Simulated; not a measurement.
## CuPt: do energies and stresses tell the same story?

Computed with DFT PBE, scalar-relativistic, plane waves, PAW.

Settings: cutoff 420 eV, Γ-centred mesh 18×18×18 on the computed 2-atom cell, Gaussian smearing of 0.10 eV; no spin polarisation.

Relaxed cell: R-3m, a = 2.740 Å, b = 2.740 Å, c = 12.930 Å, α = 90.00°, β = 90.00°, γ = 120.00°, 2 atoms in the primitive cell. Whether it is the stable form of this composition wasn't checked.

Energies at zero smearing and pressures from the stress tensor, at volumes with shape and atoms relaxed:
```json
{"V (Å³/atom)": "12.332", "E − E(first) (meV/atom)": "0.00", "P (GPa)": "34.93"}
{"V (Å³/atom)": "12.752", "E − E(first) (meV/atom)": "-76.31", "P (GPa)": "23.62"}
{"V (Å³/atom)": "13.173", "E − E(first) (meV/atom)": "-125.55", "P (GPa)": "14.23"}
{"V (Å³/atom)": "13.593", "E − E(first) (meV/atom)": "-152.31", "P (GPa)": "6.44"}
{"V (Å³/atom)": "14.014", "E − E(first) (meV/atom)": "-160.44", "P (GPa)": "-0.02"}
{"V (Å³/atom)": "14.434", "E − E(first) (meV/atom)": "-153.12", "P (GPa)": "-5.37"}
{"V (Å³/atom)": "14.854", "E − E(first) (meV/atom)": "-133.03", "P (GPa)": "-9.79"}
{"V (Å³/atom)": "15.415", "E − E(first) (meV/atom)": "-90.18", "P (GPa)": "-14.49"}
```

Q: Check P = −dE/dV between neighbouring volumes, and get the bulk modulus from the pressures alone.

A: With 1 eV/Å³ = 160.2 GPa:
```csv
middle V (Å³/atom),−ΔE/ΔV (GPa),mean P (GPa)
12.542,29.082,29.277
12.963,18.765,18.925
13.383,10.197,10.336
13.803,3.098,3.212
14.224,-2.789,-2.695
14.644,-7.656,-7.579
15.135,-12.246,-12.139
```

The two differ by 0.20 GPa at most. The mean of two end pressures misses the average over a step by about ΔV² P″/12, up to 0.17 GPa here; with that taken off 0.02 GPa remains. Around V = 14.014 Å³/atom, the two neighbours give B = −V ΔP/ΔV = 14.014 × 11.81 / 0.841 = 196.9 GPa, against B0 = 195.5 GPa from the Birch–Murnaghan fit of the energies.

Spin–orbit coupling is left out, which can shift energies with elements as heavy as these.

Wall-clock times with 2 atoms in the input, where recorded: PBE fixed-volume relaxation (7 runs), 62 to 92 s each; PBE single point, 88 s; PBE cell relaxation, 2.2 min. They ran on one thread of Arm Neoverse V2. Launch command: `dft run input.yaml --threads 1 --pin off --max-ram 2560MiB --backend cpu --events-out ev --progress --plain --runs-dir out`. This isn't a like-for-like benchmark. The hosts were shared with other jobs. The program was a development build.
